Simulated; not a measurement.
Here is a calculation.

Contents of input.yaml:

```yaml
crystal:
  lattice:
    - [1.4954021916, 0.8633708579, 5.2541103959]
    - [-1.4954021916, 0.8633708579, 5.2541103959]
    - [0.0, -1.7267417157, 5.2541103959]
  atoms:
    - { symbol: Cr, position: [0.0, 0.0, 0.0], spin: 3.0 }
    - { symbol: Na, position: [0.5, 0.5, 0.5] }
    - { symbol: O, position: [0.73280372, 0.73280372, 0.73280372] }
    - { symbol: O, position: [0.26719628, 0.26719628, 0.26719628] }
hamiltonian:
  xc: pbe
  pseudopotentials: { kind: paw }
magnetization:
  spin_polarized: true
kpoints:
  mp_grid: { grid: [10, 10, 10] }
scf:
  occupations: { method: gaussian, width: 0.021 }
output:
  forces: true
  stress: true
  eigenvalues: true
```

Potentials or basis: built-in PAW.

Command:

```console
$ dft run input.yaml --threads 2 --pin off --max-ram 5632MiB --backend cpu --events-out ev --progress --plain --runs-dir out
```

(1) Estimate the largest force.

(2) Predict the site moments.

Results:

(1) 0.040 eV/Å.

(2) Cr +2.43; Na +0.00; O +0.03 μB.

Caveat: a cell with one magnetic atom can't hold antiferromagnetic order, which such compounds often take.

Run time: a run of the PBE single point behind this (4 atoms in its input) needed 7.1 s of wall time on 2 threads of Arm Neoverse V1, with a peak memory of 0.43 GiB. The host was shared, and the program was a development build.
